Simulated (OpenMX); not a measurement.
Crystal: ZrB.

```
CELL_PARAMETERS angstrom
0.00000 2.32500 2.32500
2.32500 0.00000 2.32500
2.32500 2.32500 0.00000
ATOMIC_POSITIONS crystal
Zr 0.00000 0.00000 0.00000
B 0.50000 0.50000 0.50000
```

* Program: OpenMX 3.8.5
* Task: single point
* Functional: PBE
* Potentials or basis: OpenMX 2013 PBE set, Zr7.0-s3p2d2, B7.0-s2p2d1, grid cutoff 350 Ry
* k mesh: 11 × 11 × 11
* Occupations: fermi-dirac, width 0.05 eV
* Spin: no spin polarisation

On this cell: pressure 35.2 GPa; largest force zero by symmetry; band gap on the k mesh none (metal or under the smearing width).

The same run follows on a disturbed copy (atoms moved at random, drawn with an rms of 0.05 Å):

```
Zr B
1.0
     0.00000    2.32500    2.32500
     2.32500    0.00000    2.32500
     2.32500    2.32500    0.00000
Zr B
1 1
Direct
  0.99841 0.00989 0.00417
  0.50243 0.49132 0.51522
```

Question: What does the disturbed cell give?

Answer: The energy (extrapolated to zero smearing) moves by +7.3 meV/atom; pressure 35.4 GPa; largest force 0.561 eV/Å; band gap on the k mesh none (metal or under the smearing width).

Forces in eV/Å, atoms in the order of the input:
```
Zr  -0.187  0.380 -0.364
B    0.188 -0.380  0.366
```

Caveats: the basis of atomic orbitals isn't converged, which shifts pressures, moduli and gaps; the pressure on the cell as given is tens of GPa (some runs).

Cost: of two timed runs behind this (PBE single point; inputs of 2 atoms), the shorter took 1.7 min of wall time and the longer 1.8 min, on one thread of Arm Neoverse V1. Launch command: `openmx ZrB.dat -nt 1 > ZrB.std`. The hosts were shared with other jobs.
